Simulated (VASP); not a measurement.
Here is a VASP 6.6.1 calculation.

INCAR

```
SYSTEM = Ti2Sn
PREC     = Accurate       ! precision mode
ENCUT    = 520            ! plane-wave cutoff, eV
EDIFF    = 1E-6           ! SCF threshold, eV
ISMEAR   = 0              ! smearing method
SIGMA    = 0.1            ! smearing width, eV
LREAL    = .FALSE.        ! projectors in reciprocal space
LASPH    = .TRUE.         ! aspherical terms in the spheres
NELM     = 120            ! most SCF steps
ALGO     = Normal         ! electronic algorithm
ISIF     = 3              ! what is computed and relaxed
LWAVE    = .FALSE.        ! write WAVECAR
LCHARG   = .FALSE.        ! write CHGCAR
GGA      = PE             ! functional
IBRION   = 2              ! ionic algorithm
NSW      = 90             ! ionic steps
EDIFFG   = -0.01          ! ionic threshold
```

KPOINTS

```
regular mesh
0
G
  8 8 6
  0 0 0
```

The input POSCAR:

```
Ti2Sn
1.0
    4.6530000000      0.0000000000      0.0000000000
   -2.3265000000      4.0296162000      0.0000000000
    0.0000000000      0.0000000000      5.7000000000
Ti Sn
4 2
Direct
    0.3333333300      0.6666666700      0.7500000000
    0.6666666700      0.3333333300      0.2500000000
    0.0000000000      0.0000000000      0.0000000000
    0.0000000000      0.0000000000      0.5000000000
    0.3333333300      0.6666666700      0.2500000000
    0.6666666700      0.3333333300      0.7500000000
```

Potentials or basis: VASP PAW PBE potentials, release 64 (Ti_sv, Sn_d).

Launch:

```console
$ cat potpaw_PBE.64/Ti_sv/POTCAR potpaw_PBE.64/Sn_d/POTCAR > POTCAR
$ mpirun -np 1 vasp_std > vasp.out
```

Question: Predict the relaxed cell.

Answer: a = 4.753 Å, b = 4.753 Å, c = 5.642 Å, α = 90.00°, β = 90.00°, γ = 120.00°.

Question: Estimate the band gap on the k mesh.

Answer: None (metal or under the smearing width).

Question: Estimate the space group after relaxing (to 0.05 Å).

Answer: P6_3/mmc (No. 194).

Question: Predict the relaxed volume.

Answer: 18.40 Å³/atom.

Final structure:
```
Ti Sn
1.0
     4.75348    0.00000    0.00000
    -2.37674    4.11664    0.00000
     0.00000    0.00000    5.64229
Ti Sn
4 2
Direct
  0.33333 0.66667 0.75000
  0.66667 0.33333 0.25000
  0.00000 0.00000 0.00000
  0.00000 0.00000 0.50000
  0.33333 0.66667 0.25000
  0.66667 0.33333 0.75000
```

PBE usually gives volumes a little too large and moduli too small. Zero-point motion and thermal expansion aren't in these numbers.

Run time: the PBE cell relaxation behind this (6 atoms in its input) took 5.3 min of wall time on one MPI rank of Intel Xeon 6975P-C (Granite Rapids). The host was shared, so the time is rough.
